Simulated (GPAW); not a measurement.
# TiPd in GPAW: convergence with smearing width (eV)

Input of the first run (smearing width (eV) 0.5); the others differ in this setting and in those tied to it:

run.py

```python
from ase.dft.bandgap import bandgap
from ase.io import read, write
from ase.units import GPa
from gpaw import GPAW, PW

atoms = read('TiPd.xyz')

calc = GPAW(mode=PW(600),
            xc='LDA',
            kpts={'size': (7, 7, 5), 'gamma': True},
            occupations={'name': 'methfessel-paxton', 'order': 0, 'width': 0.5},
            nbands=27,
            convergence={'density': 1e-05, 'energy': 1e-05},
            maxiter=100,
            txt='gpaw.txt')
atoms.calc = calc
energy = atoms.get_potential_energy()
forces = atoms.get_forces()
stress = atoms.get_stress()
calc.write('gs.gpw')
write('result.traj', atoms)
print(f'Energy: {energy:.6f} eV')
print('Forces (eV/A):')
print(forces.round(4))
print('Stress (GPa):', (stress / GPa).round(3))
print('Fermi level:', round(calc.get_fermi_level(), 4), 'eV')
print(f'Gap: {bandgap(calc)[0]:.4f} eV, direct: {bandgap(calc, direct=True)[0]:.4f} eV')
```

The input TiPd.xyz:

```xyz
2
Lattice="2.8147090400 0.0000000000 0.0000000000 0.0000000000 2.8147090400 0.0000000000 0.0000000000 0.0000000000 3.8657642400" Properties=species:S:1:pos:R:3 pbc="T T T"
Pd     1.4073545200      1.4073545200      1.9328821200
Ti     0.0000000000      0.0000000000      0.0000000000
```

Potentials or basis: the program's PAW data sets (release 1.2.1) made for this functional, pw.

Command:

```bash
$ OMP_NUM_THREADS=1 python run.py
```

The cell comes from a database or a generator and needn't be the stable form of this composition.

Hardware: 1 thread of Arm Neoverse V2, with other jobs on the host.

The values tried are 0.5, 0.3, 0.2, 0.15, 0.1, 0.05, 0.025, 0.01, loosest first. From which on does the pressure stay within 0.1 GPa of the tightest run that finished?

From 0.2 on.

```csv
smearing width (eV),"energy less the tightest run, at zero smearing (meV/atom)",pressure (GPa),SCF cycles,CPU time (s),peak memory (GiB)
0.5,-5.25,-8.05,13,14,0.15
0.3,-0.27,-8.53,13,14,0.15
0.2,0.01,-8.70,13,14,0.15
0.15,-0.19,-8.75,13,14,0.15
0.1,-0.26,-8.76,13,14,0.15
0.05,0.00,-8.76,13,14,0.15
0.025,0.07,-8.77,13,14,0.15
0.01,0.00,-8.75,13,14,0.15
```

Against the tightest run, the energy stays within 1 meV/atom from 0.3 on. Narrower smearing needs a denser k mesh, so at a fixed mesh the narrowest width isn't the most accurate. The tightest run that finished is the yardstick and may itself not be fully converged.
